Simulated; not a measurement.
**SiC: Si on a C site**

These are results of DFT PBE, scalar-relativistic, plane waves, PAW, not measurements. Run with 420 eV cutoff, 2×2×2 k-mesh, shifted by half a step, Gaussian smearing of 0.01 eV, collinear spin in charge +1, -1 alone.

Host crystal, relaxed:

```
CELL_PARAMETERS angstrom
3.09194 0.00000 0.00000
-1.54597 2.67770 0.00000
0.00000 0.00000 5.07429
ATOMIC_POSITIONS crystal
Si 0.33333 0.66667 0.49958
Si 0.66667 0.33333 0.99958
C 0.33333 0.66667 0.87542
C 0.66667 0.33333 0.37542
```

Supercell of 48 atoms, rows in host cell vectors: 2 2 1; -2 0 1; 0 -2 1. Atoms relax at the host's cell, keeping the symmetry that the supercell leaves at the site. The cell is small, so energies carry finite-size errors of tenths of an eV. The host's Kohn–Sham gap is 2.31 eV. Atoms are taken from and returned to the elements' standard states. Charged cells are corrected for image charges with the computed static dielectric tensor (mean 10.6) and aligned with the host's potential at far atoms (alignment terms reach 0.26 eV; the program doubts the alignment in some charges, where it is up to 0.26 eV). No band-filling term is added, and the Fermi level counts from the host's valence band top.

Starting moments were lost in some runs.

Defect: Si on a C site set at (0.333, 0.667, 0.875) of the host cell. Before relaxation its nearest neighbours are 3 Si at 1.89 Å, 1 Si at 1.91 Å.

| charge | E_f at the valence band top (eV) | over the neutral state (eV) | moment (μB) | largest move (Å) | atoms near the site |
| --- | --- | --- | --- | --- | --- |
| +1 | 4.00 | 0.01 | 1.00 | 0.29 | 1 Si at 2.17 Å, 3 Si at 2.18 Å |
| 0 | 3.99 | 0.00 | 0.00 | 0.27 | 3 Si at 2.15 Å, 1 Si at 2.17 Å |
| -1 | 6.66 | 2.67 | 0.00 | 0.27 | 3 Si at 2.16 Å, 1 Si at 2.17 Å |

Among the charges computed the stable one is 0 at the valence band top and stays so across the gap. In charge +1, -1 the extra carrier would gain by moving to a band edge of the host, so it isn't bound in the gap. In charge +1, -1 the cell has partly filled bands: a level of the defect may be part filled, the carrier may sit in the host's bands, or levels may cross between the k points, so transitions that involve it are doubtful.

Time and hardware: 6 of the runs behind this (inputs of 2 to 48 atoms) took 1.4 to 82 s of wall time each (median 23 s), on 1 to 4 threads of AMD EPYC 9R14 (Zen 4) or Arm Neoverse V1 (where recorded). For example: PBE single point, 2.6 s on 4 threads; PBE relaxation (3 runs), 43 to 82 s each on 4 threads. Launch command of the longest: `dft run input.yaml --threads 4 --pin off --max-ram 6144MiB --backend cpu --events-out ev --progress --plain --runs-dir out`. This isn't a like-for-like benchmark. Some machines were shared, so the times are rough. The program was a development build.
